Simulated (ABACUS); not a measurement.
# HgS (F-43m) in ABACUS: reference runs

Aim: a first look at HgS with PBE, on the cell as given and on a disturbed one.

Everything below comes from runs of ABACUS 3.10.1. Logs are shortened: lines on timing, memory, paths and dates and some standing lists are left out, and cuts for length are marked.

## Step 1: The structure

The structure is cubic, space group F-43m (No. 216). Conventional cell: a = 5.852 Å, b = 5.852 Å, c = 5.852 Å, α = 90.00°, β = 90.00°, γ = 90.00°. Around Hg (site symmetry -43m) lie 4 S at 2.53 Å. Around S (site symmetry -43m) lie 4 Hg at 2.53 Å.

Measurements of this composition are mostly on another form, of space group No. 152.

## Step 2: Single point, PBE

Contents of INPUT:

```
INPUT_PARAMETERS
suffix              HgS
calculation         scf
basis_type          pw
pseudo_dir          ./
symmetry            1
dft_functional      pbe
ecutwfc             66
pseudo_rcut         10
nspin               1
nbands              17
ks_solver           dav
smearing_method     fd
smearing_sigma      0.00367493
scf_thr             1e-08
scf_nmax            100
mixing_type         broyden
mixing_beta         0.7
cal_force           1
cal_stress          1
kpar                4
```

Contents of STRU:

```
ATOMIC_SPECIES
Hg 200.5920 Hg.upf
S 32.0600 S.upf

LATTICE_CONSTANT
1.8897261246

LATTICE_VECTORS
0.0000000000 2.9258500000 2.9258500000
2.9258500000 0.0000000000 2.9258500000
2.9258500000 2.9258500000 0.0000000000

ATOMIC_POSITIONS
Direct

Hg
0.0
1
0.0000000000 0.0000000000 0.0000000000 1 1 1

S
0.0
1
0.7500000000 0.7500000000 0.7500000000 1 1 1
```

Contents of KPT:

```
K_POINTS
0
Gamma
8 8 8 0 0 0
```

Potentials or basis: PseudoDojo NC SR 0.4.1 PBE standard, plane waves.

The run is started by

```console
$ OMP_NUM_THREADS=1 mpirun -np 4 abacus > log
```

running log:

```text
ABACUS v3.10.1

               Atomic-orbital Based Ab-initio Computation at UStc

 ------------------------------------------------------------------------------------

 READING GENERAL INFORMATION
                           global_out_dir = OUT.HgS/
                           global_in_card = INPUT
                               pseudo_dir = ./
                              orbital_dir =
                                    DSIZE = 4
                                    GSIZE = 1

 READING UNITCELL INFORMATION
                                    ntype = 2
                  lattice constant (Bohr) = 1.88973
              lattice constant (Angstrom) = 1

 READING ATOM TYPE 1
                               atom label = Hg
                      L=0, number of zeta = 1
                      L=1, number of zeta = 1
                      L=2, number of zeta = 1
             number of atom for this type = 1

 READING ATOM TYPE 2
                               atom label = S
                      L=0, number of zeta = 1
                      L=1, number of zeta = 1
                      L=2, number of zeta = 1
             number of atom for this type = 1

                        TOTAL ATOM NUMBER = 2
DIRECT COORDINATES
    atom                   x                   y                   z     mag                  vx                  vy                  vz
taud_Hg1            0.0000000000        0.0000000000        0.0000000000  0.0000        0.0000000000        0.0000000000        0.0000000000
taud_S1            0.7500000000        0.7500000000        0.7500000000  0.0000        0.0000000000        0.0000000000        0.0000000000

                          Volume (Bohr^3) = 338.051
                             Volume (A^3) = 50.094

 Lattice vectors: (Cartesian coordinate: in unit of a_0)
                   +0            +2.92585            +2.92585
             +2.92585                  +0            +2.92585
             +2.92585            +2.92585                  +0
 Reciprocal vectors: (Cartesian coordinate: in unit of 2 pi/a_0)
            -0.170891           +0.170891           +0.170891
            +0.170891           -0.170891           +0.170891
            +0.170891           +0.170891           -0.170891
 The esolver type has been set to : ksdft_pw

                PAO radial cut off (Bohr) = 10

 Read in pseudopotential file is Hg.upf
                     pseudopotential type = NC
          exchange-correlation functional = PBE
                 nonlocal core correction = 1
                        valence electrons = 20
                                     lmax = 3
                           number of zeta = 4
                     number of projectors = 7
                           L of projector = 0
                           L of projector = 0
                           L of projector = 1
                           L of projector = 1
                           L of projector = 2
                           L of projector = 2
                           L of projector = 3
                PAO radial cut off (Bohr) = 10

 Read in pseudopotential file is S.upf
                     pseudopotential type = NC
          exchange-correlation functional = PBE
                 nonlocal core correction = 1
                        valence electrons = 6
                                     lmax = 2
                           number of zeta = 2
                     number of projectors = 6
                           L of projector = 0
                           L of projector = 0
                           L of projector = 1
                           L of projector = 1
                           L of projector = 2
                           L of projector = 2
     initial pseudo atomic orbital number = 14

 SETUP THE ELECTRONS NUMBER
            electron number of element Hg = 20
      total electron number of element Hg = 20
             electron number of element S = 6
       total electron number of element S = 6
            AUTOSET number of electrons:  = 26
                           occupied bands = 13
                                   NBANDS = 17
                                   NLOCAL = 18

%%%%%%%%%%%%%%%%%%%%%%%%%%%%%%%%%%%%%%%%%%%%%%%%%%%%%%%%%%%%%%%%%%%%%%%%%%%%%%%%%%%%%%%%%%%%%%%%%%%%%%%%%%
 Warning: the number of valence electrons in pseudopotential > 12 for Hg: [Xe] 4f14 5d10 6s2
 Pseudopotentials with additional electrons can yield (more) accurate outcomes, but may be less efficient.
 If you're confident that your chosen pseudopotential is appropriate, you can safely ignore this warning.
%%%%%%%%%%%%%%%%%%%%%%%%%%%%%%%%%%%%%%%%%%%%%%%%%%%%%%%%%%%%%%%%%%%%%%%%%%%%%%%%%%%%%%%%%%%%%%%%%%%%%%%%%%

 SETUP THE PLANE WAVE BASIS
 energy cutoff for charge/potential (unit:Ry) = 264
            fft grid for charge/potential = [ 45, 45, 45 ]
                        fft grid division = [ 1, 1, 1 ]
        big fft grid for charge/potential = [ 45, 45, 45 ]
                                     nbxx = 91125
                                     nrxx = 91125

 SETUP PLANE WAVES FOR CHARGE/POTENTIAL
                    number of plane waves = 24357
                         number of sticks = 1111

 PARALLEL PW FOR CHARGE/POTENTIAL
     PROC   COLUMNS(POT)             PW
        1           1111          24357
 --------------- sum -------------------
        1           1111          24357
                            number of |g| = 275
                                  max |g| = 23.8301
                                  min |g| = 0

----------- Double Check Mixing Parameters Begin ------------
mixing_type: broyden
mixing_beta: 0.7
mixing_gg0: 1
mixing_gg0_min: 0.1
mixing_ndim: 8
----------- Double Check Mixing Parameters End ------------

 LATTICE VECTORS: (CARTESIAN COORDINATE: IN UNIT OF A0)
                   +0            +2.92585            +2.92585
             +2.92585                  +0            +2.92585
             +2.92585            +2.92585                  +0
                       right hand lattice = 1
                                   NORM_A = 4.13778
                                   NORM_B = 4.13778
                                   NORM_C = 4.13778
                           ALPHA (DEGREE) = 60
                           BETA  (DEGREE) = 60
                           GAMMA (DEGREE) = 60

 The lattice vectors have been changed (STRU_SIMPLE.cif)

(for optimal symmetric configuration:)
                             BRAVAIS TYPE = 3
                     BRAVAIS LATTICE NAME = 03. Cubic F (face-centered)
                                    ibrav = 3
                                    IBRAV = 3
                                  BRAVAIS = FACE CENTERED CUBIC
                       LATTICE CONSTANT A = 5.8517
Original cell was already a primitive cell.
                        ROTATION MATRICES = 48
              PURE POINT GROUP OPERATIONS = 24
                   SPACE GROUP OPERATIONS = 24
                                       C2 = 3
                                       C3 = 8
                                       C4 = 0
                                       C6 = 0
                                       S1 = 6
                                       S3 = 0
                                       S4 = 6
                                       S6 = 0
                              POINT GROUP = T_d
                                       C2 = 3
                                       C3 = 8
                                       C4 = 0
                                       C6 = 0
                                       S1 = 6
                                       S3 = 0
                                       S4 = 6
                                       S6 = 0
               POINT GROUP IN SPACE GROUP = T_d

 SETUP K-POINTS
                                    nspin = 1
                   Input type of k points = Monkhorst-Pack(Gamma)
                                   nkstot = 512
                       right hand lattice = 1
(for reciprocal lattice: )
                             BRAVAIS TYPE = 2
                     BRAVAIS LATTICE NAME = 02. Cubic I (body-centered)
                                    ibrav = 2
                       right hand lattice = 1
(for k-lattice: )
                             BRAVAIS TYPE = 2
                     BRAVAIS LATTICE NAME = 02. Cubic I (body-centered)
                                    ibrav = 2
                       right hand lattice = 1
                        ROTATION MATRICES = 48
                               nkstot_ibz = 29
K-POINTS REDUCTION ACCORDING TO SYMMETRY
     IBZ    DIRECT_X    DIRECT_Y    DIRECT_Z  WEIGHT  ibz2bz
       1  0.00000000  0.00000000  0.00000000  0.0020       0
       2  0.12500000  0.12500000  0.12500000  0.0156       1
       3  0.25000000  0.25000000  0.25000000  0.0156       2
       4  0.37500000  0.37500000  0.37500000  0.0156       3
       5  0.50000000  0.50000000  0.50000000  0.0078       4
       6  0.12500000  0.12500000  0.00000000  0.0117       9
[... 21 lines left out ...]
      28 -0.12500000  0.50000000  0.37500000  0.0234     101
      29  0.50000000  0.25000000 -0.25000000  0.0117     166

                               nkstot now = 29
[... K-POINTS DIRECT COORDINATES: 29 rows ...]

           k-point number in this process = 8
       minimum distributed K point number = 7
[... stars of the k points ...]

[... K-POINTS CARTESIAN COORDINATES: 8 rows ...]

[... K-POINTS DIRECT COORDINATES: 8 rows ...]

 SETUP PLANE WAVES FOR WAVE FUNCTIONS
     energy cutoff for wavefunc (unit:Ry) = 66
              fft grid for wave functions = [ 45, 45, 45 ]
                    number of plane waves = 3695
                         number of sticks = 313

 PARALLEL PW FOR WAVE FUNCTIONS
     PROC   COLUMNS(POT)             PW
        1            313           3695
 --------------- sum -------------------
        1            313           3695

 SETUP NONLOCAL PSEUDOPOTENTIALS IN PLANE WAVE BASIS
 Hg non-local projectors:
 projector 1 L=0
 projector 2 L=0
 projector 3 L=1
 projector 4 L=1
 projector 5 L=2
 projector 6 L=2
 projector 7 L=3
 S non-local projectors:
 projector 1 L=0
 projector 2 L=0
 projector 3 L=1
 projector 4 L=1
 projector 5 L=2
 projector 6 L=2
      TOTAL NUMBER OF NONLOCAL PROJECTORS = 43

 Init Non-Local PseudoPotential table :
 Init Non-Local-Pseudopotential done.

                                     npwx = 3119

 Make real space PAO into reciprocal space.
       max mesh points in Pseudopotential = 1001
     dq(describe PAO in reciprocal space) = 0.01
                                    max q = 979

 number of pseudo atomic orbitals for Hg is 4
WARNING: norm of atomic wavefunction # 4 of atomic type Hg is 0.999982, renormalized

 number of pseudo atomic orbitals for S is 2
WARNING: norm of atomic wavefunction # 2 of atomic type S is 0.999996, renormalized

 -------------------------------------------
 SELF-CONSISTENT
 -------------------------------------------
                                 init_chg = atomic

 PW ALGORITHM --------------- ION=   1  ELEC=   1--------------------------------
 Notice: Threshold on eigenvalues was too large.
 hsover_error=0.26 > DRHO=0.103182
 Origin diag ethr = 0.01
 New diag ethr = 0.000396853

 Density error is 0.104017471182
                          Error Threshold = 0.00039685315575
----------------------------------------------------------
     Energy           Rydberg                 eV
----------------------------------------------------------
 E_KohnSham     -355.2954158816      -4834.0421292690
 E_Harris       -358.2979283792      -4874.8934075530
 E_Fermi        0.5884504901         8.0062796566
----------------------------------------------------------
[... 63 lines left out ...]
 Density error is 6.53534483129e-09
                          Error Threshold = 2.20068116583e-10
----------------------------------------------------------
     Energy           Rydberg                 eV
----------------------------------------------------------
 E_KohnSham     -355.3319521392      -4834.5392305570
 E_KS(sigma->0) -355.3319293888      -4834.5389210207
 E_Harris       -355.3324401766      -4834.5458706456
 E_band         -36.2866735523       -493.7055217771
 E_one_elec     -201.4899352153      -2741.4112085795
 E_Hartree      105.9164912887       1441.0677936936
 E_xc           -61.5813397508       -837.8571110848
 E_Ewald        -198.1771229608      -2696.3380855136
 E_entropy(-TS) -0.0000455010        -0.0006190727
 E_descf        0.0000000000         0.0000000000
 E_exx          0.0000000000         0.0000000000
 E_Fermi        0.6172111181         8.3975880746
----------------------------------------------------------

 charge density convergence is achieved
 final etot is -4834.5392306 eV
 EFERMI = 8.3975880746 eV

 STATE ENERGY(eV) AND OCCUPATIONS    NSPIN == 1
 1/8 kpoint (Cartesian) = 0.0000 0.0000 0.0000 (3119 pws)
       1       -106.086     0.00390625
       2       -54.4282     0.00390625
       3       -54.4282     0.00390625
       4       -54.4282     0.00390625
       5       -4.94328     0.00390625
       6        1.24799     0.00390625
[... 9 lines left out ...]
      16        14.3438    8.78776e-55
      17        14.3438    8.78776e-55
[... 78 lines left out ...]
       1       -106.086      0.0234375
       2       -54.4283      0.0234375
       3       -54.4282      0.0234375
       4       -54.4282      0.0234375
       5       -4.84154      0.0234375
       6        1.23865      0.0234375
[... 9 lines left out ...]
      16        14.7961    6.21139e-58
      17        14.7961    6.21139e-58

[... levels at 2 further k points ...]

------------------------------------------------------------------------------------------
 TOTAL-FORCE (eV/Angstrom)
------------------------------------------------------------------------------------------
                       Hg1         0.0000000000         0.0000000000         0.0000000000
                        S1         0.0000000000         0.0000000000         0.0000000000
------------------------------------------------------------------------------------------

----------------------------------------------------------------
 TOTAL-STRESS (KBAR)
----------------------------------------------------------------
        41.2523919556         0.0000000000        -0.0000000000
         0.0000000000        41.2523919556        -0.0000000000
         0.0000000000        -0.0000000000        41.2523919556
----------------------------------------------------------------
 TOTAL-PRESSURE: 41.252392 KBAR

 --------------------------------------------
 !FINAL_ETOT_IS -4834.5392305570485405 eV
 --------------------------------------------
```

Run time: 8.4 s. Hardware: 4 MPI ranks of Intel Xeon 6975P-C (Granite Rapids), shared host; peak memory 0.36 GiB.

Results:

```
Free energy            : -4834.5392 eV
Pressure               : 4.1 GPa
Band gap on the k mesh : none (metal or under the smearing width)
```

Levels at points of the mesh, in eV from the Fermi level:
| k point | band 11 | band 12 | band 13 | band 14 | band 15 | band 16 |
| --- | --- | --- | --- | --- | --- | --- |
| (0.00, 0.00, 0.00) | -0.51 | -0.06 | -0.06 | -0.06 | 5.95 | 5.95 |
| (0.50, 0.50, 0.50) | -5.57 | -1.03 | -1.03 | 1.54 | 6.69 | 6.69 |
| (0.50, 0.50, 0.00) | -4.92 | -2.39 | -2.39 | 3.17 | 3.38 | 8.45 |

Spin-orbit coupling is left out, which matters for the levels of Hg.

[end of part 1 of 2]
